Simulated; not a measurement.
# HfAs: a trial structure relaxed

Where does HfAs go from the start given, structure listed in a database for this formula (P6_3/mmc, No. 194)?

Computed with an electronic-structure code (DFT PBE, scalar-relativistic, plane waves, PAW, unless a step's input says otherwise).

### 1 Starting point

Symmetry: P6_3/mmc, No. 194, hexagonal system. Conventional cell: a = 3.787 Å, b = 3.787 Å, c = 12.682 Å, α = 90.00°, β = 90.00°, γ = 120.00°. Hf (site symmetry 3m) has 6 As at 2.64 to 2.76 Å as nearest neighbours. As (site symmetry -6m2) is surrounded by 6 Hf at 2.76 Å. Around As (site symmetry -3m) lie 6 Hf at 2.64 Å.

As a file:

```
Hf As
1.0
     3.78670    0.00000    0.00000
    -1.89335    3.27938    0.00000
     0.00000    0.00000   12.68228
Hf As
4 4
Direct
  0.33333 0.66667 0.38307
  0.66667 0.33333 0.88307
  0.66667 0.33333 0.61693
  0.33333 0.66667 0.11693
  0.66667 0.33333 0.25000
  0.33333 0.66667 0.75000
  0.00000 0.00000 0.50000
  0.00000 0.00000 0.00000
```

### 2 Probe: one point at the start

input.yaml

```yaml
crystal:
  lattice:
    - [3.7867015565, 0.0, 0.0]
    - [-1.8933507782, 3.2793797445, 0.0]
    - [0.0, 0.0, 12.68227822]
  atoms:
    - { symbol: Hf, position: [0.33333333, 0.66666667, 0.38307015] }
    - { symbol: Hf, position: [0.66666667, 0.33333333, 0.88307015] }
    - { symbol: Hf, position: [0.66666667, 0.33333333, 0.61692985] }
    - { symbol: Hf, position: [0.33333333, 0.66666667, 0.11692985] }
    - { symbol: As, position: [0.66666667, 0.33333333, 0.25] }
    - { symbol: As, position: [0.33333333, 0.66666667, 0.75] }
    - { symbol: As, position: [0.0, 0.0, 0.5] }
    - { symbol: As, position: [0.0, 0.0, 0.0] }
basis:
  ecutwfc: 420
kpoints:
  mp_grid: { grid: [6, 6, 2] }
hamiltonian:
  xc: pbe
scf:
  occupations: { method: gaussian, width: 0.1 }
  lower_state_search: "off"
output:
  forces: true
  stress: true
  eigenvalues: true
```

On the command line:

```console
> dft run input.yaml --threads 1 --pin off --max-ram 2560MiB --backend cpu --events-out ev --progress --plain --runs-dir out
```

What it wrote, shortened:

```text
[...]
SCF converged after 8 iterations
Free energy (F): -82317.930248 eV
[...]
E sigma→0 (E₀):  -82317.925356 eV
Entropy (-TS):   -0.009784 eV (-1.223 meV/atom)
Fermi energy:    17.745814 eV
[...]
--- Forces (eV/Å), atoms counted from 1 ---
  atom   1  Hf    -0.00000000     0.00000000    -0.03630746
  atom   2  Hf     0.00000000    -0.00000000    -0.03630746
  atom   3  Hf     0.00000000    -0.00000000     0.03630746
  atom   4  Hf    -0.00000000     0.00000000     0.03630746
  atom   5  As     0.00000000    -0.00000000     0.00000000
  atom   6  As    -0.00000000     0.00000000     0.00000000
  atom   7  As     0.00000000     0.00000000     0.00000000
  atom   8  As    -0.00000000    -0.00000000    -0.00000000
[...]
--- Stress (GPa, compression-positive) ---
        1.931347       0.000000       0.000000
        0.000000       1.931347      -0.000000
        0.000000      -0.000000       2.697539
  P = ⅓ Tr σ = 2.1867 GPa (21.867 kbar)
--- Band table (eV; the first three rows and the last of 14) ---
[...]
```

Wall time 10 s (1 thread of Arm Neoverse V2, shared host); peak memory 0.51 GiB.

From the probe: pressure 2.2 GPa, largest force 0.04 eV/Å, gap on this mesh none (metal). The gap decides the next run's mesh: 12×12×4 points.

(Part 1 of 3 ends here.)
